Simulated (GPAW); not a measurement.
# InAs (F-43m) in GPAW: notebook

The runs below take InAs through equation of state, band structure, with PBE, revTPSS+D4, RPBE+D3(BJ).

Everything below comes from runs of GPAW 26.7.0. Logs are shortened: lines on timing, memory, paths and dates and some standing lists are left out, and cuts for length are marked. The log counts tension as positive stress, the text compression.

**Experimental background.**

From a printed reference work, data compilation, for a bulk crystal of InAs at 4.2 K: band gap 0.418 eV (direct).

The results are compared with them further down.

## Step 1: The crystal as given

The structure is cubic, space group F-43m (No. 216). Conventional cell: a = 6.036 Å, b = 6.036 Å, c = 6.036 Å, α = 90.00°, β = 90.00°, γ = 90.00°. In (site symmetry -43m) has 4 As at 2.61 Å as nearest neighbours. Around As (site symmetry -43m) lie 4 In at 2.61 Å.

## Step 2: Equation of state, PBE

run.py reads:

```python
from ase.eos import EquationOfState
from ase.io import Trajectory, read
from ase.units import GPa
from gpaw import GPAW

atoms = read('POSCAR')

traj = Trajectory('eos.traj', 'w')
volumes, energies = [], []
for x in [0.94, 0.96, 0.98, 1.0, 1.02, 1.04, 1.06]:
    a = atoms.copy()
    a.set_cell(atoms.cell * x**(1 / 3), scale_atoms=True)
    calc = GPAW(mode='lcao',
                h=0.18,
                basis='dz(dzp)',
                xc='PBE',
                kpts={'size': (6, 6, 6), 'gamma': True},
                occupations={'name': 'fermi-dirac', 'width': 0.05},
                convergence={'density': 1e-05, 'energy': 1e-05},
                maxiter=150,
                txt=f'eos-{x:.2f}.txt')
    a.calc = calc
    energies.append(a.get_potential_energy(force_consistent=True))
    volumes.append(a.get_volume())
    calc.write(f'eos-{x:.2f}.gpw')
    traj.write(a)
    print(f'{x:.2f} {volumes[-1]:10.4f} A^3 {energies[-1]:14.6f} eV', flush=True)

v0, e0, B = EquationOfState(volumes, energies, eos='birchmurnaghan').fit()
print(f'V0 = {v0:.4f} A^3, E0 = {e0:.6f} eV, B0 = {B / GPa:.2f} GPa')
```

POSCAR reads:

```
InAs
1.0
    0.0000000000      3.0180000000      3.0180000000
    3.0180000000      0.0000000000      3.0180000000
    3.0180000000      3.0180000000      0.0000000000
In As
1 1
Direct
    0.0000000000      0.0000000000      0.0000000000
    0.7500000000      0.7500000000      0.7500000000
```

Potentials or basis: GPAW PAW data sets (gpaw-data 1.2.1), lcao:dz(dzp).

Started as:

```
OMP_NUM_THREADS=1 python run.py
```

What it wrote:

```text
__  _  _
 | _ |_)|_||  |
 |__||  | ||/\| - 26.7.0

Input parameters:
  mode=LCAO(),
  basis={'default': 'dz(dzp)'},
  convergence={'density': 1e-05, 'energy': 1e-05},
  h=0.18,
  kpts=MonkhorstPack(size=(6, 6, 6), gamma=True),
  maxiter=150,
  occupations=Occupations(name='fermi-dirac', width=0.05),
  xc=XC(name='PBE')

                     As

       In

Atoms  # Å, Bohr magnetons
|   | symbol |        x |        y |        z |    initial magnetic moments |
|---|--------|----------|----------|----------|-----------------------------|
| 0 |     In | 0.000000 | 0.000000 | 0.000000 | ( 0.0000,  0.0000,  0.0000) |
| 1 |     As | 4.434586 | 4.434586 | 4.434586 | ( 0.0000,  0.0000,  0.0000) |

Unit cell  # Å
| periodic |        x |        y |        z |  lengths |    angles |
|----------|----------|----------|----------|----------|-----------|
|      yes | 0.000000 | 2.956391 | 2.956391 | 4.180968 | 60.000000 |
|      yes | 2.956391 | 0.000000 | 2.956391 | 4.180968 | 60.000000 |
|      yes | 2.956391 | 2.956391 | 0.000000 | 4.180968 | 60.000000 |

Number of symmetries: 24
Symmetry operations  # r_c * U_cc + t_c -> r_c
|    | kind |            matrix            |
|----|------|------------------------------|
|  0 |  E   |  1, 0, 0,  0, 1, 0,  0, 0, 1 |
|  1 |  σ   |  1, 0, 0,  0, 0, 1,  0, 1, 0 |
|  2 |  σ   |  1, 0,-1,  0, 1,-1,  0, 0,-1 |
|  3 |  C3  |  1, 0,-1,  0, 0,-1,  0, 1,-1 |
|  4 |  C3  |  1,-1, 0,  0,-1, 1,  0,-1, 0 |
|  5 |  σ   |  1,-1, 0,  0,-1, 0,  0,-1, 1 |
|  6 |  σ   |  0, 1, 0,  1, 0, 0,  0, 0, 1 |
|  7 |  C3  |  0, 1, 0,  0, 0, 1,  1, 0, 0 |
|  8 |  C2  |  0, 1,-1,  1, 0,-1,  0, 0,-1 |
|  9 |  S4  |  0, 1,-1,  0, 0,-1,  1, 0,-1 |
| 10 |  C3  |  0, 0, 1,  1, 0, 0,  0, 1, 0 |
| 11 |  σ   |  0, 0, 1,  0, 1, 0,  1, 0, 0 |
| 12 |  S4  |  0, 0,-1,  1, 0,-1,  0, 1,-1 |
| 13 |  C3  |  0, 0,-1,  0, 1,-1,  1, 0,-1 |
| 14 |  S4  |  0,-1, 1,  1,-1, 0,  0,-1, 0 |
| 15 |  C2  |  0,-1, 1,  0,-1, 0,  1,-1, 0 |
| 16 |  C3  |  0,-1, 0,  1,-1, 0,  0,-1, 1 |
| 17 |  S4  |  0,-1, 0,  0,-1, 1,  1,-1, 0 |
| 18 |  S4  | -1, 1, 0, -1, 0, 1, -1, 0, 0 |
| 19 |  C3  | -1, 1, 0, -1, 0, 0, -1, 0, 1 |
| 20 |  C3  | -1, 0, 1, -1, 1, 0, -1, 0, 0 |
| 21 |  S4  | -1, 0, 1, -1, 0, 0, -1, 1, 0 |
| 22 |  σ   | -1, 0, 0, -1, 1, 0, -1, 0, 1 |
| 23 |  C2  | -1, 0, 0, -1, 0, 1, -1, 1, 0 |

BZ-sampling:
  Number of BZ points: 216
  Number of IBZ points: 16

  Monkhorst-Pack size: [6, 6, 6]
  Monkhorst-Pack shift: [0.08333333333333333, 0.08333333333333333, 0.08333333333333333]

K-points  # in reciprocal-cell coordinates
|     |                                coordinates |     weight |
|-----|--------------------------------------------|------------|
|   0 | (  0.00000000,   0.00000000,   0.00000000) | 0.00462963 |
|   1 | (  0.16666667,   0.16666667,   0.00000000) | 0.02777778 |
|   2 | (  0.16666667,   0.16666667,   0.16666667) | 0.03703704 |
|   3 | (  0.33333333,   0.16666667,   0.16666667) | 0.05555556 |
|   4 | (  0.33333333,   0.33333333,  -0.33333333) | 0.05555556 |
|   5 | (  0.33333333,   0.33333333,   0.00000000) | 0.02777778 |
|   6 | (  0.33333333,   0.33333333,   0.16666667) | 0.11111111 |
|   7 | (  0.33333333,   0.33333333,   0.33333333) | 0.03703704 |
|   8 | (  0.50000000,   0.33333333,  -0.33333333) | 0.11111111 |
|   9 | (  0.50000000,   0.33333333,  -0.16666667) | 0.05555556 |
| ... |                                            |            |
|  15 | (  0.50000000,   0.50000000,   0.50000000) | 0.01851852 |

basis functions: 26
Spin-components: 1 (collinear spins)
Bands:           13
Projectors:      11
Spin-degeneracy: 2
Datatype:        <class 'complex'>

Parallelization:
  kpt:    1
  domain: 1
  band:   1

Density:
  Valence electrons: 18.0
  Components: 1
  Grid points: [20 20 20]
  Charge: 0.0  # |e|

Potential:
  Grid points: [20 20 20]

species:
  In:
    name:    Indium
    Z:       49.0
    valence: 13
    core:    36
    charge:  0.0  # [|e|]
    compensation charges:
      type: gauss
      rc: 0.36  # [Å]
      lmax: 2
    cutoffs:
      filter: 2.09  # [Å]
      core: 2.48  # [Å]
    projectors
    | kind |    occ | energy [eV] | rcut [Å] |
    |------|--------|-------------|----------|
    |   5s |  2.000 |      -8.203 |    1.185 |
    |   5p |  1.000 |      -2.521 |    1.244 |
    |   4d | 10.000 |     -18.629 |    1.148 |
    |    s |        |      19.008 |    1.185 |
    |    p |        |      24.691 |    1.244 |
    |    d |        |       8.583 |    1.148 |

    LCAO basis set for In:
      Name: dz(dzp)
      File: <dir>
      Number of radial functions: 6
[... 95 lines left out ...]
|  3 |  C3  |  1, 0,-1,  0, 0,-1,  0, 1,-1 |
|  4 |  C3  |  1,-1, 0,  0,-1, 1,  0,-1, 0 |
|  5 |  σ   |  1,-1, 0,  0,-1, 0,  0,-1, 1 |
|  6 |  σ   |  0, 1, 0,  1, 0, 0,  0, 0, 1 |
|  7 |  C3  |  0, 1, 0,  0, 0, 1,  1, 0, 0 |
|  8 |  C2  |  0, 1,-1,  1, 0,-1,  0, 0,-1 |
|  9 |  S4  |  0, 1,-1,  0, 0,-1,  1, 0,-1 |
| 10 |  C3  |  0, 0, 1,  1, 0, 0,  0, 1, 0 |
| 11 |  σ   |  0, 0, 1,  0, 1, 0,  1, 0, 0 |
| 12 |  S4  |  0, 0,-1,  1, 0,-1,  0, 1,-1 |
| 13 |  C3  |  0, 0,-1,  0, 1,-1,  1, 0,-1 |
| 14 |  S4  |  0,-1, 1,  1,-1, 0,  0,-1, 0 |
| 15 |  C2  |  0,-1, 1,  0,-1, 0,  1,-1, 0 |
| 16 |  C3  |  0,-1, 0,  1,-1, 0,  0,-1, 1 |
| 17 |  S4  |  0,-1, 0,  0,-1, 1,  1,-1, 0 |
| 18 |  S4  | -1, 1, 0, -1, 0, 1, -1, 0, 0 |
| 19 |  C3  | -1, 1, 0, -1, 0, 0, -1, 0, 1 |
| 20 |  C3  | -1, 0, 1, -1, 1, 0, -1, 0, 0 |
| 21 |  S4  | -1, 0, 1, -1, 0, 0, -1, 1, 0 |
| 22 |  σ   | -1, 0, 0, -1, 1, 0, -1, 0, 1 |
| 23 |  C2  | -1, 0, 0, -1, 0, 1, -1, 1, 0 |

BZ-sampling:
  Number of BZ points: 216
  Number of IBZ points: 16

  Monkhorst-Pack size: [6, 6, 6]
  Monkhorst-Pack shift: [0.08333333333333333, 0.08333333333333333, 0.08333333333333333]

K-points  # in reciprocal-cell coordinates
|     |                                coordinates |     weight |
|-----|--------------------------------------------|------------|
|   0 | (  0.00000000,   0.00000000,   0.00000000) | 0.00462963 |
|   1 | (  0.16666667,   0.16666667,   0.00000000) | 0.02777778 |
|   2 | (  0.16666667,   0.16666667,   0.16666667) | 0.03703704 |
|   3 | (  0.33333333,   0.16666667,   0.16666667) | 0.05555556 |
|   4 | (  0.33333333,   0.33333333,  -0.33333333) | 0.05555556 |
|   5 | (  0.33333333,   0.33333333,   0.00000000) | 0.02777778 |
|   6 | (  0.33333333,   0.33333333,   0.16666667) | 0.11111111 |
|   7 | (  0.33333333,   0.33333333,   0.33333333) | 0.03703704 |
|   8 | (  0.50000000,   0.33333333,  -0.33333333) | 0.11111111 |
|   9 | (  0.50000000,   0.33333333,  -0.16666667) | 0.05555556 |
| ... |                                            |            |
|  15 | (  0.50000000,   0.50000000,   0.50000000) | 0.01851852 |

basis functions: 26
Spin-components: 1 (collinear spins)
Bands:           13
Projectors:      11
Spin-degeneracy: 2
Datatype:        <class 'complex'>

Parallelization:
  kpt:    1
  domain: 1
  band:   1

Density:
  Valence electrons: 18.0
  Components: 1
  Grid points: [20 20 20]
  Charge: 0.0  # |e|

Potential:
  Grid points: [20 20 20]

species:
  In:
    name:    Indium
    Z:       49.0
    valence: 13
    core:    36
    charge:  0.0  # [|e|]
    compensation charges:
      type: gauss
      rc: 0.36  # [Å]
      lmax: 2
    cutoffs:
      filter: 2.09  # [Å]
      core: 2.48  # [Å]
    projectors
    | kind |    occ | energy [eV] | rcut [Å] |
    |------|--------|-------------|----------|
    |   5s |  2.000 |      -8.203 |    1.185 |
    |   5p |  1.000 |      -2.521 |    1.244 |
    |   4d | 10.000 |     -18.629 |    1.148 |
    |    s |        |      19.008 |    1.185 |
    |    p |        |      24.691 |    1.244 |
    |    d |        |       8.583 |    1.148 |

    LCAO basis set for In:
      Name: dz(dzp)
      File: <dir>
      Number of radial functions: 6
      Number of spherical harmonics: 18
        l=0, rc=7.7188 Bohr: 5s-sz confined orbital
        l=1, rc=10.7500 Bohr: 5p-sz confined orbital
        l=2, rc=4.4219 Bohr: 4d-sz confined orbital
        l=0, rc=4.5312 Bohr: 5s-dz split-valence wave
        l=1, rc=6.4688 Bohr: 5p-dz split-valence wave
        l=2, rc=2.7344 Bohr: 4d-dz split-valence wave
      Number of RI-basis functions 0

  As:
    name:    Arsenic
    Z:       33.0
    valence: 5
    core:    28
    charge:  0.0  # [|e|]
    compensation charges:
      type: gauss
      rc: 0.33  # [Å]
      lmax: 2
    cutoffs:
      filter: 1.87  # [Å]
      core: 2.96  # [Å]
    projectors
    | kind |    occ | energy [eV] | rcut [Å] |
    |------|--------|-------------|----------|
    |   4s |  2.000 |     -14.487 |    1.058 |
    |   4p |  3.000 |      -5.196 |    1.058 |
    |    s |        |      12.725 |    1.058 |
    |    p |        |      22.016 |    1.058 |
    |    d |        |       0.000 |    1.058 |

    LCAO basis set for As:
      Name: dz(dzp)
      File: <dir>
      Number of radial functions: 4
      Number of spherical harmonics: 8
        l=0, rc=6.1250 Bohr: 4s-sz confined orbital
        l=1, rc=7.9531 Bohr: 4p-sz confined orbital
        l=0, rc=3.4219 Bohr: 4s-dz split-valence wave
        l=1, rc=4.6094 Bohr: 4p-dz split-valence wave
      Number of RI-basis functions 0

Reference energy: -221478.393260  # eV

eigensolver:
  <gpaw.new.lcao.eigensolver.LCAOEigensolver object>
density mixing:
  MSR1-Mixer
  Pratt-step length: 0.05
  Maximum mixing coefficient: 0.75
  Old densities: 10
  SVD Regularization: 0.005
  Good broyden scale: 1.0
  Trust region scale: 1.0
  Backstep threshold: 4.0
  History deletion threshold: 6.0
  Fourier metric: weight=20.0, sigma=0.015

occupation numbers:
  Fermi-Dirac:
    width: 0.0500  # eV

FastPoissonSolver using
    Stencil: 12*3+1=37 point O(h^6) finite-difference Laplacian
    FFT axes: [np.int64(0), np.int64(1), np.int64(2)]
    FST axes: []

xc functional:
  name: PBE with 2 nearest neighbor stencil
interpolation: tri-quintic # 5. degree polynomial

convergence criteria:
- Maximum integral of absolute [dens]ity change: 1e-05 electrons / valence electron
- Maximum [total energy] change in last 3 cyles: 1e-05 eV / valence electron
- Maximum integral of absolute [eigenst]ate change: 4e-08 eV^2 / valence electron
maximum number of iterations: 150

SCF iterations
|iter     | |      energy | eigst |  dens |
|---------|-|-------------|-------|-------|
|iter:   1| |   -6.999670 |      c|       |
|iter:   2| |   -6.974547 |      c| -1.32 |
|iter:   3| |   -6.883060 |      c| -1.35 |
|iter:   4| |   -6.883714 |      c| -1.96 |
|iter:   5| |   -6.883702 |      c| -2.45 |
|iter:   6| |   -6.883702c|      c| -3.84 |
|iter:   7| |   -6.883702c|      c| -4.34 |
|iter:   8| |   -6.883702c|      c| -5.36c|

Converged in 8 steps
Energy contributions relative to reference atoms: (reference = -221478.393260)

Energy contributions:
  Kinetic:          35.614612
  Coulomb:         -31.032753
  Zero:              0.093772
  External:          0.000000
  Xc:              -11.559028
  Entropy:          -0.000610
  Spinorbit:         0.000000
  ----------------------------
  Free energy:      -6.884007
  Extrapolated:     -6.883702

dipole moment: (-16.516829, -16.516829, -16.516829)  # |e|*Ang

Fermi level: 5.731
Eigenvalues  # (at kpt = [0.000, 0.000, 0.000])
| band index |      eig [eV] | occ [0-2] |
|------------|---------------|-----------|
|          0 |        -8.804 |     2.000 |
|          1 |        -8.804 |     2.000 |
|          2 |        -8.802 |     2.000 |
|          3 |        -8.580 |     2.000 |
|          4 |        -8.580 |     2.000 |
|          5 |        -6.740 |     2.000 |
|          6 |         5.604 |     1.855 |
|          7 |         5.604 |     1.855 |
|          8 |         5.604 |     1.855 |
|          9 |         5.795 |     0.437 |
|         10 |         9.949 |     0.000 |
|         11 |         9.950 |     0.000 |
|         12 |         9.950 |     0.000 |

Gap: 0.191 eV
Transition (v -> c):
  (s=0, k=0, n=8, [0.00, 0.00, 0.00]) -> (s=0, k=0, n=9, [0.00, 0.00, 0.00])
No difference between direct/indirect transitions
# Writing to eos-0.94.gpw (mode='')
```

Run time: 80 s. Hardware: 1 thread of AMD EPYC 7B13 (Zen 3), shared host; peak memory 0.22 GiB.

The run converged, but some of its settings lie outside the range that counts as converged, so its numbers aren't taken as properties of the crystal.

What came out:

- Equilibrium volume: 29.40 Å³/atom (rough: see the caveat)
- Bulk modulus: 54 GPa (rough)

Caveat: the minimum lies near or beyond the end of the volumes run; the basis of atomic orbitals isn't converged, which shifts pressures, moduli and gaps.

## Step 3: Equation of state, revTPSS+D4

run.py reads:

```python
from ase.calculators.mixing import SumCalculator
from ase.eos import EquationOfState
from ase.io import Trajectory
from ase.spacegroup import crystal
from ase.units import GPa
from dftd4.ase import DFTD4
from gpaw import GPAW, PW

# In 4a
# As 4c
atoms = crystal(['In', 'As'],
                basis=[[0.0, 0.0, 0.0],
                       [0.25, 0.25, 0.25]],
                spacegroup=216, setting=1,  # F-43m
                cellpar=[6.036, 6.036, 6.036, 90.0, 90.0, 90.0],
                primitive_cell=True)

traj = Trajectory('eos.traj', 'w')
volumes, energies = [], []
for x in [0.94, 0.96, 0.98, 1.0, 1.02, 1.04, 1.06]:
    a = atoms.copy()
    a.set_cell(atoms.cell * x**(1 / 3), scale_atoms=True)
    calc = GPAW(mode=PW(600),
                xc='MGGA_X_REVTPSS+MGGA_C_REVTPSS',
                kpts={'size': (6, 6, 6), 'gamma': True},
                occupations={'name': 'fermi-dirac', 'width': 0.05},
                nbands=18,
                convergence={'density': 1e-05, 'energy': 1e-05},
                eigensolver='davidson',
                maxiter=150,
                txt=f'eos-{x:.2f}.txt')
    a.calc = SumCalculator([calc, DFTD4(method='revtpss')])
    energies.append(a.get_potential_energy())
    volumes.append(a.get_volume())
    p = -a.get_stress()[:3].mean() / GPa
    calc.write(f'eos-{x:.2f}.gpw')
    traj.write(a)
    print(f'{x:.2f} {volumes[-1]:10.4f} A^3 {energies[-1]:14.6f} eV {p:9.3f} GPa', flush=True)

v0, e0, B = EquationOfState(volumes, energies, eos='birchmurnaghan').fit()
print(f'V0 = {v0:.4f} A^3, E0 = {e0:.6f} eV, B0 = {B / GPa:.2f} GPa')
```

Potentials or basis: GPAW PAW data sets (gpaw-data 1.2.1), pw.

Started as:

```
OMP_NUM_THREADS=1 python run.py
```

What it wrote:

```text
__  _  _
 | _ |_)|_||  |
 |__||  | ||/\| - 26.7.0

Input parameters:
  mode=PW(ecut=600.0),
  convergence={'density': 1e-05, 'energy': 1e-05},
  eigensolver=Davidson(niter=2),
  kpts=MonkhorstPack(size=(6, 6, 6), gamma=True),
  maxiter=150,
  nbands=18,
  occupations=Occupations(name='fermi-dirac', width=0.05),
  xc=XC(name='MGGA_X_REVTPSS+MGGA_C_REVTPSS')

Diagonalizing LCAO Hamiltonian
Converting LCAO to pw mode

           As

       In

Atoms  # Å, Bohr magnetons
|   | symbol |        x |        y |        z |    initial magnetic moments |
|---|--------|----------|----------|----------|-----------------------------|
| 0 |     In | 0.000000 | 0.000000 | 0.000000 | ( 0.0000,  0.0000,  0.0000) |
| 1 |     As | 1.478195 | 1.478195 | 1.478195 | ( 0.0000,  0.0000,  0.0000) |

Unit cell  # Å
| periodic |        x |        y |        z |  lengths |    angles |
|----------|----------|----------|----------|----------|-----------|
|      yes | 0.000000 | 2.956391 | 2.956391 | 4.180968 | 60.000000 |
|      yes | 2.956391 | 0.000000 | 2.956391 | 4.180968 | 60.000000 |
|      yes | 2.956391 | 2.956391 | 0.000000 | 4.180968 | 60.000000 |

Number of symmetries: 24
Symmetry operations  # r_c * U_cc + t_c -> r_c
|    | kind |            matrix            |
|----|------|------------------------------|
|  0 |  E   |  1, 0, 0,  0, 1, 0,  0, 0, 1 |
|  1 |  σ   |  1, 0, 0,  0, 0, 1,  0, 1, 0 |
|  2 |  σ   |  1, 0,-1,  0, 1,-1,  0, 0,-1 |
|  3 |  C3  |  1, 0,-1,  0, 0,-1,  0, 1,-1 |
|  4 |  C3  |  1,-1, 0,  0,-1, 1,  0,-1, 0 |
|  5 |  σ   |  1,-1, 0,  0,-1, 0,  0,-1, 1 |
[... 148 lines left out ...]
maximum number of iterations: 150

SCF iterations
|iter     | |      energy | eigst |  dens |
|---------|-|-------------|-------|-------|
|iter:   1| |   93.215762 | +2.21 |       |
|iter:   2| |   20.709757 | -0.03 | -0.94 |
|iter:   3| |   20.353022 | -1.75 | -1.16 |
|iter:   4| |   20.557144 | -2.16 | -1.19 |
|iter:   5| |   20.531451 | -2.24 | -1.45 |
|iter:   6| |   20.534822 | -3.73 | -1.66 |
|iter:   7| |   20.538540 | -3.29 | -1.78 |
|iter:   8| |   20.539600 | -4.07 | -2.27 |
|iter:   9| |   20.539983 | -5.02 | -2.34 |
|iter:  10| |   20.540223 | -5.58 | -2.42 |
|iter:  11| |   20.540374 | -5.98 | -2.48 |
|iter:  12| |   20.541020 | -4.62 | -2.52 |
|iter:  13| |   20.540976 | -5.44 | -2.92 |
|iter:  14| |   20.540971c| -6.37 | -3.59 |
|iter:  15| |   20.540971c| -7.32 | -4.15 |
|iter:  16| |   20.540971c| -8.11c| -4.86 |
|iter:  17| |   20.540971c| -8.77c| -5.28c|

Converged in 17 steps
Energy contributions relative to reference atoms: (reference = -221478.393260)

Energy contributions:
  Kinetic:          28.463130
  Coulomb:         -25.532349
  Zero:              0.338971
  External:          0.000000
  Xc:               17.271373
  Entropy:          -0.000308
  Spinorbit:         0.000000
  ----------------------------
  Free energy:      20.540817
  Extrapolated:     20.540971

dipole moment: (-23.166200, -23.166200, -23.166200)  # |e|*Ang

Fermi level: 5.671
Eigenvalues  # (at kpt = [0.000, 0.000, 0.000])
| band index |      eig [eV] | occ [0-2] |
|------------|---------------|-----------|
|          0 |        -9.006 |     2.000 |
|          1 |        -9.006 |     2.000 |
|          2 |        -9.006 |     2.000 |
|          3 |        -8.854 |     2.000 |
|          4 |        -8.854 |     2.000 |
|          5 |        -6.961 |     2.000 |
[... 10 lines left out ...]
|         16 |        16.127 |     0.000 |
|         17 |        16.127 |     0.000 |

Gap: 0.299 eV
Transition (v -> c):
  (s=0, k=0, n=8, [0.00, 0.00, 0.00]) -> (s=0, k=0, n=9, [0.00, 0.00, 0.00])
No difference between direct/indirect transitions

Stress tensor  # eV/Ang^3
|         x |         y |         z |
|-----------|-----------|-----------|
| -0.041134 |  0.000000 |  0.000000 |
|  0.000000 | -0.041134 |  0.000000 |
|  0.000000 |  0.000000 | -0.041134 |

# Writing to eos-0.94.gpw (mode='')
```

Wall time 3.8 min (1 thread of AMD EPYC 7B13 (Zen 3), shared host); peak memory 0.87 GiB.

Results:

```
Equilibrium volume : 27.40 Å³/atom (rough: see the caveat)
Bulk modulus       : 61 GPa (rough)
```

Energy against volume, from the lowest point:
| volume (Å³/atom) | energy (meV/atom) |
| --- | --- |
| 25.840 | 18.83 |
| 26.389 | 7.53 |
| 26.939 | 1.41 |
| 27.489 | 0.00 |
| 28.039 | 2.54 |
| 28.588 | 8.78 |
| 29.138 | 18.33 |

Caveat: the PAW data sets were made with another functional, which shifts forces and pressure a little.

(Continued in part 2 of 2.)
